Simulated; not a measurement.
The geometry is COD entry 1539168, unchecked; take it as a test cell. The listed cell was then made from it by scaling, straining or moving an atom.

NbN: DFT, PBE, PAW with the program's default frozen-core files, scalar-relativistic. What sets it apart from a plain run of this crystal: equal xy, yz and zx engineering shear strains of -3 %.

Command: `dft run input.yaml --threads 1 --pin off --max-ram 4096MiB --backend cpu --events-out ev --progress --plain --runs-dir out` The run took 25 s on 1 thread of Arm Neoverse V2, on a shared host, peak memory 0.72 GiB.

```yaml
crystal:
  lattice:
    - [2.9670011375, -0.0445050171, -0.0445050171]
    - [-1.5220430442, 2.5917508666, -0.0162899668]
    - [-0.08307, -0.08307, 5.538]
  atoms:
    - { symbol: Nb, position: [0.3333333333, 0.6666666667, 0.25] }
    - { symbol: Nb, position: [0.6666666667, 0.3333333333, 0.75] }
    - { symbol: "N", position: [0.0, 0.0, 0.0] }
    - { symbol: "N", position: [0.0, 0.0, 0.5] }
kpoints:
  mp_grid: { grid: [14, 14, 7] }
scf:
  occupations: { method: fermi_dirac, width: 0.05 }
hamiltonian:
  xc: pbe
  pseudopotentials: { kind: paw }
output:
  forces: true
  stress: true
  eigenvalues: true
  efg: { contact_densities: true }
```

Output (standing set-up lines are left out):

```
Crystal: 4 atoms, lattice volume = 42.191 Å³
Basis set: ecut = 420 eV, 813 PW (Γ), exchange–correlation on 40×48×80 points (8 copies of the dense FFT grid, shifted against one another)
Symmetry: 2 space group operations
Space group: P-1 (ITA 2), of the structure as read, at distance tolerance 3.5e-5 Å
k-points: 688 of 1372
SCF iter   1: F=—  HF=-9876.955773 eV  |F-HF|=—  |Δ(HF+E_count)|=         —  Δρ=1.13e-2  dr2=2.23e-2  ethr=1.77e-3  ⟨swp⟩=5.6  Hψ=68699  notcnv=0
preconditioner: auto → Kerker (q_TF=auto, 2.657 Å⁻¹)  [metal: Δε(μ)=0.007 eV  Ē_g=9.097 eV  σ=0.050 eV  W_gap=0.04  n_scr=12 (ndim 8)  ℏωp=25.6 eV  f_vac=0.000  D(μ)=0.78/eV (n_scr^D=2)]
SCF iter   2: F=—  HF=-9876.956127 eV  |F-HF|=—  |Δ(HF+E_count)|=   3.54e-4  Δρ=6.68e-3  dr2=8.39e-3  ethr=6.19e-5  ⟨swp⟩=1.1  Hψ=20734  notcnv=0
SCF iter   3: F=—  HF=-9876.956490 eV  |F-HF|=—  |Δ(HF+E_count)|=   3.63e-4  Δρ=1.25e-3  dr2=7.42e-4  ethr=2.33e-5  ⟨swp⟩=2.3  Hψ=22002  notcnv=0
SCF iter   4: F=—  HF=-9876.956355 eV  |F-HF|=—  |Δ(HF+E_count)|=   1.35e-4  Δρ=4.50e-4  dr2=5.42e-5  ethr=2.06e-6  ⟨swp⟩=2.0  Hψ=20782  notcnv=0
SCF iter   5: F=—  HF=-9876.956379 eV  |F-HF|=—  |Δ(HF+E_count)|=   2.48e-5  Δρ=6.70e-5  dr2=1.02e-6  ethr=1.51e-7  ⟨swp⟩=2.7  Hψ=25885  notcnv=0
SCF iter   6: F=-9876.956380 eV  HF=-9876.956380 eV  |F-HF|=8.31e-9  |Δ(HF+E_count)|=   3.18e-7  Δρ=1.25e-5  dr2=5.47e-8  ethr=2.78e-10  ⟨swp⟩=5.9  Hψ=66044  notcnv=0
SCF 1 converged in 6 iterations: F = -9876.956380 eV  dr2 = 5.47e-8
  greatest PAW one-centre occupation: 0.998 electrons in one spin orbital (limit 2), on the Nb atom at site 1 (counted from 0), in its partial waves of l = 0
SCF converged after 6 iterations
Free energy (F): -9876.956380 eV
Harris-Foulkes:  -9876.956380 eV  (|F-HF|=8.31e-9)
Internal energy: -9876.949805 eV  (E = F + TS)
E sigma→0 (E₀):  -9876.953092 eV
Entropy (-TS):   -0.006574 eV (-1.644 meV/atom)
Fermi energy:    20.353651 eV
--- Per-component energies (eV) ---
  E_band       = -18.019635
  E_kinetic    = 1058.414622
  E_local      = -1440.620518  (includes V_loc(G=0)·N_el)
  E_nonlocal   = 326.795082
  E_hartree    = 436.434644
  E_xc         = -475.076458
  E_vxc        = -584.021521  (∫ρ·V_xc dr)
  E_paw        = -6400.118597  (= ΣΔE_a)
  E_vpaw       = -251.455264  (= ΣTr[D̂ρ^β])
  E_aug_tail   = 0.000208  (compensation charges beyond the density's cutoff)
  E_ewald      = -3382.778789
  E_smearing   = -0.006574  (= −TS)
  E_closure    = 0.000000  (closes the sum)
  Σ components = -9876.956380   (vs F -9876.956380, Δ=0.00e0)
--- Forces (eV/Å), atoms counted from 1 ---
  atom   1  Nb    -0.12300476    -0.00419090    -0.04171366
  atom   2  Nb     0.12300476     0.00419090     0.04171366
  atom   3  N      0.00000000     0.00000000     0.00000000
  atom   4  N      0.00000000     0.00000000     0.00000000
  max |Σ_I F_I| component: 0.00e0 eV/Å
--- Stress (GPa, compression-positive) ---
        6.463158       6.444756       6.506809
        6.444756       6.505439       6.488397
        6.506810       6.488398       6.254436
  P = ⅓ Tr σ = 6.4077 GPa (64.077 kbar)
--- PAW observables at the nuclei: V_zz in 10²¹ V/m², potentials from the cell's mean, atoms counted from 1 ---
  atom   1  Nb V_zz =    +5.480527   η = 0.8208   by run symmetry: allowed
            electrostatic potential = -6145.656167 V   contact ρ = 540903.799196 e/Å³
  atom   2  Nb V_zz =    +5.480527   η = 0.8208   by run symmetry: allowed
            electrostatic potential = -6145.656167 V   contact ρ = 540903.799196 e/Å³
  atom   3  N  V_zz =    -0.859517   η = 0.3543   by run symmetry: allowed
            electrostatic potential = -526.188526 V   contact ρ = 1414.252160 e/Å³
  atom   4  N  V_zz =    -1.032012   η = 0.6014   by run symmetry: allowed
            electrostatic potential = -526.190054 V   contact ρ = 1414.261122 e/Å³
--- Band table (eV; the first three rows and the last of 688) ---
  k-point 0: bands = ["-35.7075", "-35.6256", "-12.4434", "-11.6058", "-11.2659", "-11.2281", "-11.2010", "-11.1654", "2.8862", "5.4126", "11.5106", "14.9271", "15.2628", "16.1590", "16.2722", "17.4144", "17.5643", "19.0005", "19.5271", "20.5761", "20.7456", "20.9708"]
  k-point 1: bands = ["-35.7035", "-35.6297", "-12.4047", "-11.6504", "-11.2644", "-11.2301", "-11.1991", "-11.1669", "2.9918", "5.2503", "11.7293", "14.9506", "15.2780", "16.0223", "16.1662", "16.4026", "18.4756", "19.2435", "19.7288", "20.6812", "20.8407", "20.9765"]
  k-point 2: bands = ["-35.6922", "-35.6411", "-12.2949", "-11.7734", "-11.2602", "-11.2350", "-11.1945", "-11.1710", "3.2933", "4.8313", "12.3235", "15.0285", "15.2610", "15.3509", "15.7308", "15.9298", "19.3133", "19.8334", "20.2167", "20.7592", "21.0275", "21.1759"]
  k-point 687: bands = ["-35.5310", "-35.5239", "-12.3807", "-12.3407", "-11.7591", "-11.6987", "-11.4169", "-11.3877", "4.4983", "4.5852", "12.9924", "13.2073", "13.5409", "14.0504", "15.1031", "15.6554", "18.5677", "19.2938", "22.9677", "23.2308", "23.5212", "23.6594"]
```
